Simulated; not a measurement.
A plane-wave DFT run (scalar-relativistic PAW potentials unless the input names others): input and command.

```yaml
crystal:
  lattice:
    - [4.5930355096, 0.0, 0.0]
    - [0.0, 4.5930355096, 0.0]
    - [0.0, 0.0, 7.85571854]
  atoms:
    - { symbol: K, position: [0.0, 0.5, 0.6682677085], spin: 2.0 }
    - { symbol: K, position: [0.5, 0.0, 0.3317322915] }
    - { symbol: Ag, position: [0.0, 0.0, 0.0] }
    - { symbol: Ag, position: [0.5, 0.5, 0.0] }
    - { symbol: Se, position: [0.0, 0.5, 0.2105200721] }
    - { symbol: Se, position: [0.5, 0.0, 0.7894799279] }
basis:
  ecutwfc: 500
kpoints:
  mp_grid: { grid: [6, 6, 4] }
hamiltonian:
  xc: r2scan
scf:
  occupations: { method: gaussian, width: 0.02 }
  max_iter: 50
output:
  forces: true
  eigenvalues: true
  stress: true
```

```bash
dft run input.yaml --threads 1 --pin off --max-ram 2560MiB --backend cpu --events-out ev --progress --plain --runs-dir out
```

Question: What will the program do with this input?

Answer: The program refuses it, because of a moment without spin polarisation (crystal.atoms[0].spin: not typed → 2.0). Without that key it is accepted.

Abridged log:
```
Error: inconsistent input (magnetization.spin_polarized): false but per-atom `spin:`, `per_species`, `initial_magnetization`, `magnetic_field`, or `spin_locking` is set
```